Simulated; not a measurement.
Space group Pm-3m (No. 221). a = 3.176 Å, b = 3.176 Å, c = 3.176 Å, α = 90.00°, β = 90.00°, γ = 90.00°
```csv
atom,site,symmetry,x,y,z
Ti,1b,m-3m,0.5000,0.5000,0.5000
Pd,1a,m-3m,0.0000,0.0000,0.0000
```

Equation of state of this TiPd structure (not necessarily the ground state), with shape and atoms relaxed at each volume where symmetry leaves them free. It has no gap at any of these volumes. Theory: DFT PBE, scalar-relativistic, plane waves, PAW.

Cutoff 420 eV; k points 14×14×14 on the computed 2-atom cell (Γ-centred); Gaussian smearing, width 0.10 eV; no spin polarisation.

```
V (Å³/atom) E − E(largest V) (meV/atom) P (GPa)
     14.093                        73.17    25.84
     14.573                         8.51    17.69
     15.054                       -33.66    10.79
     15.534                       -56.80     4.95
     16.015                       -63.84     0.00
     16.495                       -57.25    -4.19
     16.975                       -39.10    -7.74
     17.616                         0.00   -11.62
```

Fit a third-order Birch–Murnaghan equation to E(V).

V0 = 16.01 Å³/atom, B0 = 151 GPa, B0' = 4.5.

Wall-clock times with 2 atoms in the input, where recorded: PBE single point (7 runs), 3.5 to 4 s each; PBE cell relaxation, 18 s. They ran on one thread of Arm Neoverse V1. The times give a sense of scale, and aren't a controlled comparison. The hosts were shared, so the times are rough. The program was a development build.
